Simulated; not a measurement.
MnSn2:

```
Sn Mn
1.0
    -3.32950    3.32950    2.72350
     3.32950   -3.32950    2.72350
     3.32950    3.32950   -2.72350
Sn Mn
4 2
Direct
  0.83770 0.66230 0.50000
  0.33770 0.83770 0.17540
  0.16230 0.33770 0.50000
  0.66230 0.16230 0.82460
  0.75000 0.75000 0.00000
  0.25000 0.25000 0.00000
```

```yaml
Program: an electronic-structure code
Task: single point
Functional: PBE
Potentials_or_basis: built-in PAW
Cutoff: "420 eV (not typed: the program's choice for these potentials)"
k_mesh: 6 × 6 × 6
Occupations: fermi-dirac, width 0.05 eV
Spin: collinear spin, ferromagnetic start
Starting_moments: "[0.0, 0.0, 0.0, 0.0, 4.0, 4.0] μB"
```

On this cell: pressure -1.0 GPa; largest force 0.170 eV/Å; net moment 4.49 μB per cell; site moments Sn -0.08; Mn +2.50 μB; band gap on the k mesh none (metal or under the smearing width).

The same run follows on a disturbed copy (atoms moved at random, drawn with an rms of 0.05 Å):

```
Sn Mn
1.0
    -3.32950    3.32950    2.72350
     3.32950   -3.32950    2.72350
     3.32950    3.32950   -2.72350
Sn Mn
4 2
Direct
  0.84514 0.66686 0.50618
  0.33182 0.83748 0.16791
  0.15203 0.33260 0.48865
  0.66424 0.16298 0.83256
  0.75514 0.75779 0.00017
  0.23659 0.24047 0.00345
```

Problem. What does the disturbed cell give?

Solution. The energy (extrapolated to zero smearing) moves by +9.8 meV/atom; pressure -0.6 GPa; largest force 0.574 eV/Å; net moment 4.47 μB per cell; site moments Sn -0.08, -0.07; Mn +2.47, +2.46 μB; band gap on the k mesh none (metal or under the smearing width).

Forces in eV/Å, atoms in the order of the input:
```
Sn   0.063 -0.416 -0.104
Sn  -0.101  0.246 -0.075
Sn   0.142  0.542  0.035
Sn   0.095 -0.288  0.055
Mn  -0.073 -0.019 -0.467
Mn  -0.127 -0.065  0.556
```

Stress tensor (GPa, compression positive):
```
-0.64 -0.03 -0.01
-0.03 -0.68 -0.06
-0.01 -0.06 -0.49
```

Of two timed runs behind this (PBE single point; inputs of 6 atoms), the shorter took 18 s of wall time and the longer 1.9 min, on 2 threads of Arm Neoverse V2. Launch command: `dft run input.yaml --threads 2 --pin off --max-ram 5120MiB --backend cpu --events-out ev --progress --plain --runs-dir out`. The hosts were shared, and the program was a development build.
